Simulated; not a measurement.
Runs of the program on TiSi. Symmetry: Cmmm, No. 65, orthorhombic system. The conventional cell has a = 3.632 Å, b = 4.235 Å, c = 3.804 Å, α = 90.00°, β = 90.00°, γ = 90.00°. Ti (site symmetry mmm) has 8 Si at 2.63 to 2.85 Å and 4 Ti at 2.79 Å as nearest neighbours. Around Si (site symmetry mmm) lie 8 Ti at 2.63 to 2.85 Å and 4 Si at 2.79 Å. The cell comes from a database or a generator and needn't be the stable form of this composition.

| level | cutoff (eV) | points for each segment of the path | gap on the mesh (eV) | pressure (GPa) |
| --- | --- | --- | --- | --- |
| HSE06 | 420 | 4 | none | (b) |
| revPBE | 420 | 14 | none | 2.1 |
| RPBE | 420 | 14 | none | 2.9 |
| r2SCAN | 500 | 14 | none | -1.8 |
| LDA | 420 | 14 | none | (a) |

Alike in all rows: task band structure; potentials or basis built-in PAW; no spin polarisation; cell as given; k mesh 6 × 6 × 4; smearing fermi-dirac 0.05 eV; the mesh is coarse, so values aren't converged.

Estimate the missing entries.

(a) -8.0; (b) -2.3.

Caveats: all runs use coarse meshes; the PAW data sets come from PBE, with cores solved anew for the run's functional, which leaves a small shift of forces and pressure; the thresholds are loose for stress (some runs).

A gap of «none» marks a metal or a gap under the smearing width.

Runs at the PBE level aren't shown here.

Wall times with 2 atoms in the input: RPBE band structure, 1.5 s; LDA band structure, 1.8 s; revPBE band structure, 1.9 s; r2SCAN band structure, 3.2 s; HSE06 band structure, 2.4 min. They ran on 2 threads of Arm Neoverse V1. Each time covers all that its run computed. The hosts were shared with other jobs. The program was a development build.
